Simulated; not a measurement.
The system is ZrO2.

```xyz
12
Lattice="5.2600 0.0000 0.0000 0.0000 5.0680 0.0000 0.0000 0.0000 5.0770" Properties=species:S:1:pos:R:3 pbc="T T T"
Zr    2.7878    3.7148    1.2692
Zr    2.4722    1.3532    3.8077
Zr    0.1578    1.3532    1.2692
Zr    5.1022    3.7148    3.8077
O     3.8345    2.3465    2.5385
O     1.4255    2.7215    0.0000
O     1.2045    2.7215    2.5385
O     4.0555    2.3465    0.0000
O     4.5289    4.7234    2.0003
O     0.7311    0.3446    4.5388
O     1.8989    0.3446    2.0003
O     3.3611    4.7234    4.5388
```

Measurements of this composition are mostly on another form, of space group No. 14.

| Property | Result |
| --- | --- |
| Program | unnamed code |
| Task | relaxation of cell and atoms |
| Functional | RPBE |
| Dispersion | D3(BJ) |
| Potentials or basis | built-in PAW |
| Cutoff | 420 eV (not typed: the program's choice for these potentials) |
| k mesh | 5 × 5 × 5 |
| Occupations | fermi-dirac, width 0.05 eV |
| Spin | no spin polarisation |

At the start: volume 11.28 Å³/atom.

Task: How do energy, volume and symmetry change on relaxing?

Result: It ends after 11 steps and the volume is 10.24 Å³/atom (-9.3 %); space group Pca2_1 (No. 29, to 0.05 Å).

Step by step:
| step | energy change (eV) | largest force (eV/Å) | volume (Å³) |
| --- | --- | --- | --- |
| 1 | 0.0000 | 0.2261 | 135.34 |
| 2 | -0.3532 | 0.3075 | 126.68 |
| 3 | -0.3955 | 0.2432 | 127.65 |
| 4 | -0.4876 | 0.7886 | 126.98 |
| 5 | -0.5508 | 0.1892 | 125.54 |
| 6 | -0.5845 | 0.0579 | 123.57 |
| 7 | -0.5865 | 0.0140 | 123.40 |
| 8 | -0.5867 | 0.0064 | 123.37 |
| 9 | -0.5595 | 0.0073 | 123.37 |
| 10 | -0.5628 | 0.0064 | 122.82 |
| 11 | -0.5603 | 0.0064 | 122.82 |

Final structure:
```
CELL_PARAMETERS angstrom
5.19838 0.00000 0.00000
0.00000 4.93819 0.00000
0.00000 0.00000 4.78451
ATOMIC_POSITIONS crystal
Zr 0.53196 0.73090 0.28128
Zr 0.46804 0.26910 0.78128
Zr 0.03196 0.26910 0.28128
Zr 0.96804 0.73090 0.78128
O 0.74866 0.44796 0.53221
O 0.25134 0.55204 0.03221
O 0.24866 0.55204 0.53221
O 0.75134 0.44796 0.03221
O 0.90183 0.89011 0.33051
O 0.09817 0.10989 0.83051
O 0.40183 0.10989 0.33051
O 0.59817 0.89011 0.83051
```

Caveat: the plane-wave basis is chosen anew once the cell has moved, so the energies of steps on either side of that aren't comparable; the pressure holds a Pulay correction of +0.7 GPa for the finite cutoff; the PAW data sets come from PBE, with cores solved anew for the run's functional, which leaves a small shift of forces and pressure.

Cost: a run of the RPBE+D3(BJ) cell relaxation behind this (12 atoms in its input) took 70 s (wall time) on 4 threads of Arm Neoverse V2, with a peak memory of 0.57 GiB. The command was `dft run input.yaml --threads 4 --pin off --max-ram 11264MiB --backend cpu --events-out ev --progress --plain --runs-dir out`. The host was shared with other jobs. The program was a development build.
